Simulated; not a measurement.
# SiC (Moissanite 3C) (P1): convergence with wavefunction cutoff

Aim: find how far wavefunction cutoff must go before the results for SiC (Moissanite 3C) settle, at PBE. This setting moves, with any that are tied to it; all else stays.

All numbers are computed with an electronic-structure code; they aren't measurements. Logs are shortened: lines on timing, memory, paths and dates and some standing lists are left out, and cuts for length are marked.

**1. The cell of the first run**

The typed cell holds 2 atoms: a = 3.082 Å, b = 3.082 Å, c = 3.082 Å, α = 60.00°, β = 60.00°, γ = 60.00°.

The cell isn't the ideal one: atoms moved at random, drawn with an rms of 0.05 Å.

**2. With wavefunction cutoff 200 eV**

The input, input.yaml:

```yaml
crystal:
  lattice:
    - [0.0, 2.179, 2.179]
    - [2.179, 0.0, 2.179]
    - [2.179, 2.179, 0.0]
  atoms:
    - { symbol: Si, position: [0.022997, -0.024471, -0.002805] }
    - { symbol: C, position: [0.783053, 0.745, 0.741904] }
hamiltonian:
  xc: pbe
  pseudopotentials: { kind: paw }
kpoints:
  mp_grid: { grid: [8, 8, 8] }
scf:
  occupations: { method: fermi_dirac, width: 0.1 }
output:
  forces: true
  stress: true
  eigenvalues: true
basis:
  ecutwfc: "200 eV"
```

Potentials or basis: built-in PAW.

Started as:

```console
$ dft run input.yaml --threads 2 --pin off --max-ram 5632MiB --backend cpu --events-out ev --progress --plain --runs-dir out
```

What it wrote:

```text
Warning: basis.ecutwfc = 200 eV is below the records' recommended 420 eV, and the density's cutoff is lower with it unless basis.ecutrho_ratio is high enough to keep the records' density cutoff: compare with a run at a higher cutoff
Warning: RAYON_NUM_THREADS=2 ignored (pool sized by the plan → 2); use --threads N
Engine: dft, x86_64-unknown-linux-gnu
Pseudopotentials: kind: paw
Pseudopotential: Si, paw, valence charge 4, recommended cutoff 420 eV (normal), Si.paw
Pseudopotential: C, paw, valence charge 4, recommended cutoff 420 eV (normal), C.paw
Functional definition: PBE
  parameter kappa = 0.804
  parameter beta = 0.06672455060314922
  exchange = pbe_x(kappa = kappa, mu = beta*pi^2/3)
  correlation = pbe_c(beta = beta)
Crystal: 2 atoms, lattice volume = 20.692 Å³
Basis set: ecut = 200 eV, 137 PW (Γ), exchange–correlation on 30×30×30 points (8 copies of the dense FFT grid, shifted against one another)
Bands: 8, of which v1, the nominal top of the filled ones, is band 4 counted from 1 (3 counted from 0)
Symmetry: 1 space group operations
Space group: P1 (ITA 1), of the structure as read, at distance tolerance 2.7e-5 Å
k-points: 260 of 512 (time reversal used)
Non-local potential: Si, projectors of the file, l = 0: 2, l = 1: 2, l = 2: 2
Non-local potential: C, projectors of the file, l = 0: 2, l = 1: 2, l = 2: 1
PAW form: soft (Blöchl's): semilocal exchange-correlation on the pseudo side does not see the compensation charge
PAW one-centre angular grid: Si, 110 points (default); XC on 64 Gauss nodes
PAW one-centre angular grid: C, 110 points (default); XC on 64 Gauss nodes
Initial density: superposition of atomic densities (neutral atoms: chi_scale 0, normalization atom), corrected by the library's trained network
Initial wavefunctions: pseudopotential atomic-orbital guess
Functional: x = pbe(κ = 0.804, μ = 0.2195149727645171), c = pbe(β = 0.06672455060314922)
SCF iter   1: F=—  HF=-885.519904 eV  |F-HF|=—  |Δ(HF+E_count)|=         —  Δρ=4.00e-2  dr2=1.80e-1  ethr=1.77e-3  ⟨swp⟩=5.3  Hψ=15621  notcnv=0
preconditioner: auto → none  [insulator: Δε(μ)=0.658 eV  Ē_g=14.081 eV  σ=0.100 eV  W_gap=0.93  n_scr=0 (ndim 8)  ℏωp=23.1 eV  f_vac=0.000  D(μ)=0.01/eV (n_scr^D=0)  ε∞_Penn≈3.7]
SCF iter   2: F=—  HF=-885.477064 eV  |F-HF|=—  |Δ(HF+E_count)|=   4.28e-2  Δρ=1.56e-2  dr2=1.64e-2  ethr=1.77e-3  ⟨swp⟩=2.9  Hψ=6048  notcnv=0
SCF iter   3: F=—  HF=-885.478526 eV  |F-HF|=—  |Δ(HF+E_count)|=   1.46e-3  Δρ=7.77e-3  dr2=2.81e-3  ethr=2.05e-4  ⟨swp⟩=1.0  Hψ=2084  notcnv=0
SCF iter   4: F=—  HF=-885.479614 eV  |F-HF|=—  |Δ(HF+E_count)|=   1.09e-3  Δρ=2.59e-3  dr2=3.20e-4  ethr=3.51e-5  ⟨swp⟩=1.0  Hψ=2081  notcnv=0
SCF iter   5: F=—  HF=-885.479753 eV  |F-HF|=—  |Δ(HF+E_count)|=   1.39e-4  Δρ=4.26e-4  dr2=8.06e-6  ethr=4.00e-6  ⟨swp⟩=2.0  Hψ=3009  notcnv=0
SCF iter   6: F=—  HF=-885.479542 eV  |F-HF|=—  |Δ(HF+E_count)|=   2.11e-4  Δρ=4.07e-5  dr2=9.56e-8  ethr=1.25e-9  ⟨swp⟩=3.4  Hψ=9611  notcnv=0
SCF iter   7: F=-885.479542 eV  HF=-885.479542 eV  |F-HF|=1.55e-10  |Δ(HF+E_count)|=   2.32e-8  Δρ=5.17e-6  dr2=2.05e-9  ethr=1.19e-9  ⟨swp⟩=2.0  Hψ=7278  notcnv=0
SCF 1 converged in 7 iterations: F = -885.479542 eV  dr2 = 2.05e-9
SCF converged after 7 iterations
Free energy (F): -885.479542 eV
Harris-Foulkes:  -885.479542 eV  (|F-HF|=1.55e-10)
Internal energy: -885.479421 eV  (E = F + TS)
E sigma→0 (E₀):  -885.479481 eV
Entropy (-TS):   -0.000121 eV (-0.060 meV/atom)
Fermi energy:    10.376496 eV
--- Per-component energies (eV) ---
  E_band       = 29.033662
  E_kinetic    = 135.957236
  E_local      = -99.313579  (includes V_loc(G=0)·N_el)
  E_nonlocal   = 48.893656
  E_hartree    = 30.825657
  E_xc         = -106.404007
  E_vxc        = -110.511209  (∫ρ·V_xc dr)
  E_paw        = -610.779969  (= ΣΔE_a)
  E_vpaw       = -7.643941  (= ΣTr[D̂ρ^β])
  E_aug_tail   = 0.000069  (compensation charges beyond the density's cutoff)
  E_ewald      = -284.658484
  E_smearing   = -0.000121  (= −TS)
  E_closure    = -0.000000  (closes the sum)
  Σ components = -885.479542   (vs F -885.479542, Δ=0.00e0)
--- Forces (eV/Å), atoms counted from 1 ---
  atom   1  Si     0.64702477     0.32531559     1.26804852
  atom   2  C     -0.64702917    -0.32527867    -1.26799874
  max |Σ_I F_I| component: 4.98e-5 eV/Å
--- Stress (GPa, compression-positive) ---
       12.548588       5.097422       1.259399
        5.097422      12.715384       2.577560
        1.259399       2.577559      11.934665
  P = ⅓ Tr σ = 12.3995 GPa (123.995 kbar)
--- Band table (eV; the first three rows and the last of 260) ---
  k-point 0: bands = ["-6.0384", "9.2651", "9.6754", "9.9400", "15.4152", "16.7987", "16.8860", "17.0798"]
  k-point 1: bands = ["-5.7338", "8.0377", "9.2391", "9.7349", "15.7959", "17.1099", "17.2562", "17.6325"]
  k-point 2: bands = ["-4.8471", "5.1651", "8.8199", "9.3152", "15.3676", "17.2497", "17.8126", "18.9759"]
  k-point 259: bands = ["-2.4398", "0.8381", "8.4576", "8.7307", "14.8448", "16.7367", "17.0856", "19.8616"]
```

It took 2.7 s on 2 threads of Intel Xeon at 2.50GHz (Skylake/Cascade Lake), shared host; peak memory 0.3 GiB.

What came out:

```
Free energy            : -885.4795 eV
Pressure               : 12.4 GPa
Largest force          : 1.460 eV/Å
Band gap on the k mesh : 0.91 eV, indirect (least direct gap 4.25 eV)
```

**3. With wavefunction cutoff 250 eV**

input.yaml, as its differences from that of step 2:

```diff
@@ -20,2 +20,2 @@
 basis:
-  ecutwfc: "200 eV"
+  ecutwfc: "250 eV"
```

Potentials or basis: built-in PAW.

Started as:

```console
$ dft run input.yaml --threads 2 --pin off --max-ram 5632MiB --backend cpu --events-out ev --progress --plain --runs-dir out
```

Run time: 3 s. Hardware: 2 threads of Intel Xeon at 2.50GHz (Skylake/Cascade Lake), shared host; peak memory 0.32 GiB.

What came out:

```
Free energy            : -886.5752 eV
Pressure               : 5.3 GPa
Largest force          : 1.535 eV/Å
Band gap on the k mesh : 0.94 eV, indirect (least direct gap 4.36 eV)
```

**4. With wavefunction cutoff 300 eV**

input.yaml, as its differences from that of step 3:

```diff
@@ -20,2 +20,2 @@
 basis:
-  ecutwfc: "250 eV"
+  ecutwfc: "300 eV"
```

Started as:

```console
$ dft run input.yaml --threads 2 --pin off --max-ram 5632MiB --backend cpu --events-out ev --progress --plain --runs-dir out
```

Wall time 3.1 s (2 threads of Intel Xeon at 2.50GHz (Skylake/Cascade Lake), shared host); peak memory 0.33 GiB.

What came out:

```
Free energy            : -886.9636 eV
Pressure               : 4.2 GPa
Largest force          : 1.484 eV/Å
Band gap on the k mesh : 1.03 eV, indirect (least direct gap 4.38 eV)
```

**5. With wavefunction cutoff 350 eV**

input.yaml, as its differences from that of step 4:

```diff
@@ -20,2 +20,2 @@
 basis:
-  ecutwfc: "300 eV"
+  ecutwfc: "350 eV"
```

Started as:

```console
$ dft run input.yaml --threads 2 --pin off --max-ram 5632MiB --backend cpu --events-out ev --progress --plain --runs-dir out
```

Run time: 3.6 s. Hardware: 2 threads of Intel Xeon at 2.50GHz (Skylake/Cascade Lake), shared host; peak memory 0.35 GiB.

Results:

| Property | Result |
| --- | --- |
| Free energy | -887.0719 eV |
| Pressure | 3.8 GPa |
| Largest force | 1.451 eV/Å |
| Band gap on the k mesh | 1.04 eV, indirect (least direct gap 4.38 eV) |

**6. With wavefunction cutoff 400 eV**

input.yaml, as its differences from that of step 5:

```diff
@@ -20,2 +20,2 @@
 basis:
-  ecutwfc: "350 eV"
+  ecutwfc: "400 eV"
```

Potentials or basis: built-in PAW.

Started as:

```console
$ dft run input.yaml --threads 2 --pin off --max-ram 5632MiB --backend cpu --events-out ev --progress --plain --runs-dir out
```

Run time: 4.3 s. Hardware: 2 threads of Intel Xeon at 2.50GHz (Skylake/Cascade Lake), shared host; peak memory 0.36 GiB.

It converged, with:

```
Free energy            : -887.1006 eV
Pressure               : 3.9 GPa
Largest force          : 1.452 eV/Å
Band gap on the k mesh : 1.03 eV, indirect (least direct gap 4.38 eV)
```

**7. With wavefunction cutoff 450 eV**

input.yaml, as its differences from that of step 6:

```diff
@@ -20,2 +20,2 @@
 basis:
-  ecutwfc: "400 eV"
+  ecutwfc: "450 eV"
```

Started as:

```console
$ dft run input.yaml --threads 2 --pin off --max-ram 5632MiB --backend cpu --events-out ev --progress --plain --runs-dir out
```

Run time: 5 s. Hardware: 2 threads of Intel Xeon at 2.50GHz (Skylake/Cascade Lake), shared host; peak memory 0.37 GiB.

The run converged. Its results:

```yaml
Free_energy: -887.1068 eV
Pressure: 3.9 GPa
Largest_force: 1.453 eV/Å
Band_gap_on_the_k_mesh: 1.04 eV, indirect (least direct gap 4.38 eV)
```

**8. With wavefunction cutoff 500 eV**

input.yaml, as its differences from that of step 7:

```diff
@@ -20,2 +20,2 @@
 basis:
-  ecutwfc: "450 eV"
+  ecutwfc: "500 eV"
```

Started as:

```console
$ dft run input.yaml --threads 2 --pin off --max-ram 5632MiB --backend cpu --events-out ev --progress --plain --runs-dir out
```

Run time: 5.7 s. Hardware: 2 threads of Intel Xeon at 2.50GHz (Skylake/Cascade Lake), shared host; peak memory 0.38 GiB.

It converged, with:

| Quantity | Value |
| --- | --- |
| Free energy | -887.1074 eV |
| Pressure | 3.9 GPa |
| Largest force | 1.453 eV/Å |
| Band gap on the k mesh | 1.04 eV, indirect (least direct gap 4.38 eV) |

**9. With wavefunction cutoff 600 eV**

input.yaml, as its differences from that of step 8:

```diff
@@ -20,2 +20,2 @@
 basis:
-  ecutwfc: "500 eV"
+  ecutwfc: "600 eV"
```

Potentials or basis: built-in PAW.

Started as:

```console
$ dft run input.yaml --threads 2 --pin off --max-ram 5632MiB --backend cpu --events-out ev --progress --plain --runs-dir out
```

It took 6.6 s on 2 threads of Intel Xeon at 2.50GHz (Skylake/Cascade Lake), shared host; peak memory 0.41 GiB.

The run converged. Its results:

```
Free energy            : -887.1076 eV
Pressure               : 3.9 GPa
Largest force          : 1.453 eV/Å
Band gap on the k mesh : 1.04 eV, indirect (least direct gap 4.38 eV)
```

**10. With wavefunction cutoff 800 eV**

input.yaml, as its differences from that of step 9:

```diff
@@ -20,2 +20,2 @@
 basis:
-  ecutwfc: "600 eV"
+  ecutwfc: "800 eV"
```

Started as:

```console
$ dft run input.yaml --threads 2 --pin off --max-ram 5632MiB --backend cpu --events-out ev --progress --plain --runs-dir out
```

It took 8.6 s on 2 threads of Intel Xeon at 2.50GHz (Skylake/Cascade Lake), shared host; peak memory 0.47 GiB.

The run converged. Its results:

```yaml
Free_energy: -887.1080 eV
Pressure: 3.9 GPa
Largest_force: 1.452 eV/Å
Band_gap_on_the_k_mesh: 1.04 eV, indirect (least direct gap 4.38 eV)
```

**11. The series at a glance**

| wavefunction cutoff | energy less the tightest run, at zero smearing (meV/atom) | pressure (GPa) | largest force (eV/Å) | gap on the mesh (eV) | SCF cycles | CPU time (s) | peak memory (GiB) |
| --- | --- | --- | --- | --- | --- | --- | --- |
| 200 eV | 814.25 | 12.40 | 1.460 | 0.915 | 7 | 4.8 | 0.3 |
| 250 eV | 266.43 | 5.31 | 1.535 | 0.942 | 6 | 5 | 0.32 |
| 300 eV | 72.21 | 4.16 | 1.484 | 1.030 | 6 | 5.5 | 0.33 |
| 350 eV | 18.06 | 3.82 | 1.451 | 1.040 | 6 | 6.3 | 0.35 |
| 400 eV | 3.71 | 3.89 | 1.452 | 1.034 | 6 | 7.7 | 0.36 |
| 450 eV | 0.60 | 3.91 | 1.453 | 1.036 | 6 | 8.6 | 0.37 |
| 500 eV | 0.34 | 3.91 | 1.453 | 1.036 | 6 | 9.4 | 0.38 |
| 600 eV | 0.19 | 3.90 | 1.453 | 1.036 | 6 | 12 | 0.41 |
| 800 eV | 0.00 | 3.90 | 1.452 | 1.036 | 6 | 16 | 0.47 |

Against the tightest run, the energy stays within 1 meV/atom from 450 eV on; the pressure stays within 0.1 GPa from 350 eV on; the largest force stays within 0.005 eV/Å from 350 eV on; the gap on the mesh stays within 0.01 eV from 300 eV on. The tightest run that finished is the yardstick and may itself not be fully converged.
